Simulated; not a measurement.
CdS with Cl replacing S: gradients before and after relaxing the atoms

Start: a supercell of CdS (wurtzite type, P6_3mc) built from an entry of the Crystallography Open Database (COD), with all atoms left at the host's positions.

```
Cd Cl S
1.0
     8.30000    0.00000    0.00000
    -6.22500   10.78202    0.00000
     0.00000    0.00000   13.47400
Cd Cl S
24 1 23
Direct
  0.16667 0.22222 0.00000
  0.16667 0.22222 0.50000
  0.16667 0.55556 0.00000
  0.16667 0.55556 0.50000
  0.16667 0.88889 0.00000
  0.16667 0.88889 0.50000
  0.66667 0.22222 0.00000
  0.66667 0.22222 0.50000
  0.66667 0.55556 0.00000
  0.66667 0.55556 0.50000
  0.66667 0.88889 0.00000
  0.66667 0.88889 0.50000
  0.33333 0.11111 0.25000
  0.33333 0.11111 0.75000
  0.33333 0.44444 0.25000
  0.33333 0.44444 0.75000
  0.33333 0.77778 0.25000
  0.33333 0.77778 0.75000
  0.83333 0.11111 0.25000
  0.83333 0.11111 0.75000
  0.83333 0.44444 0.25000
  0.83333 0.44444 0.75000
  0.83333 0.77778 0.25000
  0.83333 0.77778 0.75000
  0.16667 0.22222 0.18750
  0.16667 0.22222 0.68750
  0.16667 0.55556 0.18750
  0.16667 0.55556 0.68750
  0.16667 0.88889 0.18750
  0.16667 0.88889 0.68750
  0.66667 0.22222 0.18750
  0.66667 0.22222 0.68750
  0.66667 0.55556 0.18750
  0.66667 0.55556 0.68750
  0.66667 0.88889 0.18750
  0.66667 0.88889 0.68750
  0.33333 0.11111 0.43750
  0.33333 0.11111 0.93750
  0.33333 0.44444 0.43750
  0.33333 0.44444 0.93750
  0.33333 0.77778 0.43750
  0.33333 0.77778 0.93750
  0.83333 0.11111 0.43750
  0.83333 0.11111 0.93750
  0.83333 0.44444 0.43750
  0.83333 0.44444 0.93750
  0.83333 0.77778 0.43750
  0.83333 0.77778 0.93750
```

Sites (sets of like atoms) are named by element and the number of their first atom in this list.

All values are calculated (DFT, PBE, plane waves and PAW, scalar-relativistic, 420 eV cutoff, Γ-centred 3×2×2 k-points, Fermi–Dirac smearing 0.01 eV, cell charge +1), not measured.

The largest force at the start is 1.4 eV/Å. Relaxing the ions at fixed cell moves them by 0.242 Å at most (atom 1, Cd) and 0.069 Å rms.

```json
{"site": "Cd1", "atom": "1", "moved (Å)": "0.242", "first shell before": "1 Cl at 2.53 Å, 3 S at 2.54 Å", "first shell after": "3 S at 2.49 Å, 1 Cl at 2.77 Å", "V_zz before (10²¹ V/m²)": "9.61", "η before": "0.01"}
{"site": "Cd5", "atom": "5", "moved (Å)": "0.041", "first shell before": "4 S at 2.53–2.54 Å", "first shell after": "4 S at 2.52–2.54 Å", "V_zz before (10²¹ V/m²)": "0.50", "η before": "0.61"}
{"site": "Cd6", "atom": "6", "moved (Å)": "0.013", "first shell before": "4 S at 2.53–2.54 Å", "first shell after": "4 S at 2.53–2.55 Å", "V_zz before (10²¹ V/m²)": "0.95", "η before": "0.80"}
{"site": "Cd7", "atom": "7", "moved (Å)": "0.049", "first shell before": "4 S at 2.53–2.54 Å", "first shell after": "4 S at 2.51–2.55 Å", "V_zz before (10²¹ V/m²)": "-0.61", "η before": "0.73"}
{"site": "Cd13", "atom": "13", "moved (Å)": "0.206", "first shell before": "3 S at 2.53–2.54 Å, 1 Cl at 2.54 Å", "first shell after": "3 S at 2.49–2.51 Å, 1 Cl at 2.75 Å", "V_zz before (10²¹ V/m²)": "9.61", "η before": "0.18"}
{"site": "Cd15", "atom": "15", "moved (Å)": "0.225", "first shell before": "3 S at 2.53–2.54 Å, 1 Cl at 2.54 Å", "first shell after": "3 S at 2.49 Å, 1 Cl at 2.76 Å", "V_zz before (10²¹ V/m²)": "9.93", "η before": "0.10"}
{"site": "Cd17", "atom": "17", "moved (Å)": "0.018", "first shell before": "4 S at 2.53–2.54 Å", "first shell after": "4 S at 2.53–2.55 Å", "V_zz before (10²¹ V/m²)": "-1.37", "η before": "0.25"}
{"site": "Cd19", "atom": "19", "moved (Å)": "0.208", "first shell before": "3 S at 2.53–2.54 Å, 1 Cl at 2.54 Å", "first shell after": "3 S at 2.49–2.51 Å, 1 Cl at 2.75 Å", "V_zz before (10²¹ V/m²)": "9.64", "η before": "0.18"}
{"site": "Cd22", "atom": "22", "moved (Å)": "0.026", "first shell before": "4 S at 2.53–2.54 Å", "first shell after": "4 S at 2.53–2.54 Å", "V_zz before (10²¹ V/m²)": "0.16", "η before": "0.03"}
{"site": "Cd24", "atom": "24", "moved (Å)": "0.024", "first shell before": "4 S at 2.53–2.54 Å", "first shell after": "4 S at 2.53–2.54 Å", "V_zz before (10²¹ V/m²)": "-0.11", "η before": "0.40"}
{"site": "Cl", "atom": "25", "moved (Å)": "0.005", "first shell before": "4 Cd at 2.53–2.54 Å", "first shell after": "4 Cd at 2.75–2.77 Å", "V_zz before (10²¹ V/m²)": "0.32", "η before": "0.21"}
{"site": "S26", "atom": "26", "moved (Å)": "0.033", "first shell before": "4 Cd at 2.53–2.54 Å", "first shell after": "4 Cd at 2.53–2.54 Å", "V_zz before (10²¹ V/m²)": "0.58", "η before": "0.18"}
{"site": "S31", "atom": "31", "moved (Å)": "0.043", "first shell before": "4 Cd at 2.53–2.54 Å", "first shell after": "4 Cd at 2.51–2.55 Å", "V_zz before (10²¹ V/m²)": "2.74", "η before": "0.17"}
{"site": "S32", "atom": "32", "moved (Å)": "0.023", "first shell before": "4 Cd at 2.53–2.54 Å", "first shell after": "4 Cd at 2.53 Å", "V_zz before (10²¹ V/m²)": "0.64", "η before": "0.39"}
{"site": "S36", "atom": "36", "moved (Å)": "0.008", "first shell before": "4 Cd at 2.53–2.54 Å", "first shell after": "4 Cd at 2.52–2.53 Å", "V_zz before (10²¹ V/m²)": "0.48", "η before": "0.65"}
{"site": "S40", "atom": "40", "moved (Å)": "0.031", "first shell before": "4 Cd at 2.53–2.54 Å", "first shell after": "4 Cd at 2.49–2.56 Å", "V_zz before (10²¹ V/m²)": "1.88", "η before": "0.02"}
```

(1) What are V_zz and η after the relaxation?

Results:

(1) 

```tsv
site	atom	V_zz after	η after	change of V_zz
Cd1	1	16.09	0.01	+6.48
Cd5	5	1.58	0.77	+1.08
Cd6	6	0.97	0.34	+0.02
Cd7	7	2.08	0.72	–
Cd13	13	15.00	0.07	+5.39
Cd15	15	15.59	0.00	+5.66
Cd17	17	-0.75	0.13	+0.62
Cd19	19	15.00	0.07	+5.36
Cd22	22	1.03	0.32	–
Cd24	24	0.90	0.11	+1.01
Cl	25	-0.46	0.71	–
S26	26	0.51	0.05	-0.07
S31	31	-1.55	0.31	–
S32	32	0.19	0.65	-0.45
S36	36	0.24	0.25	-0.24
S40	40	1.49	0.22	-0.39
```

The largest change of V_zz along a kept axis is on Cd1, from 9.61 to 16.09. Small gradients that grow severalfold: Cd22 (0.16 to 1.03), Cd9 (0.39 to 1.58), Cd3 (0.37 to 1.60). Where |V_zz| stays above 0.1 and the axes keep their order, η moves most on Cd6, from 0.80 to 0.34. On S40, Cd24, Cd23 (not all in the table) V_xx and V_yy change places (or their axes turn by over 50°), so the two values of η hide a larger change. V_zz changes sign on Cd24 (same axis), Cd18 (same axis) (not all in the table). On S31, Cd7, Cl, Cd22, S34, S46, S42, S48 (not all in the table) the largest principal value lies along another axis in the second run, so the two V_zz can't be compared directly. The table leaves out 32 of the 48 sites, with |V_zz| up to 2.20; their tensors move by 1.59 at most along any direction. The statements above cover all sites. The host's own positions weren't relaxed first, so part of the change far from the defect can be the host's relaxation.

The defect repeats with the cell of 48 atoms, so it feels its images: sites between two images don't show the values beside a lone defect, and zeros or small values of η there can come from the images' arrangement. Cd and S carry a gradient in the pure host already, so the values there aren't the defect's effect alone. The shape of the repeated cell lowers the symmetry of the defect's site from 3m to 1, so η and the spread among like neighbours partly reflect the cell. A uniform background compensates the cell's charge. Without spin–orbit coupling (the program notes it for Cd) the gradients can shift by some per cent, and by up to a factor of two as the program warns.
Before: The neighbours have not yet relaxed around the defect (largest force 1.4 eV/Å), and relaxing can change the values around it severalfold.

Cost: of two timed runs behind this (inputs of 48 atoms), the shorter needed 2.6 min of wall time and the longer 8.3 min, on 4 threads of Arm Neoverse V2. Launch command: `dft run input.yaml --threads 4 --pin off --max-ram 10240MiB --backend cpu --events-out ev --progress --plain --runs-dir out`. The machines were shared with other jobs. The program was a development build.
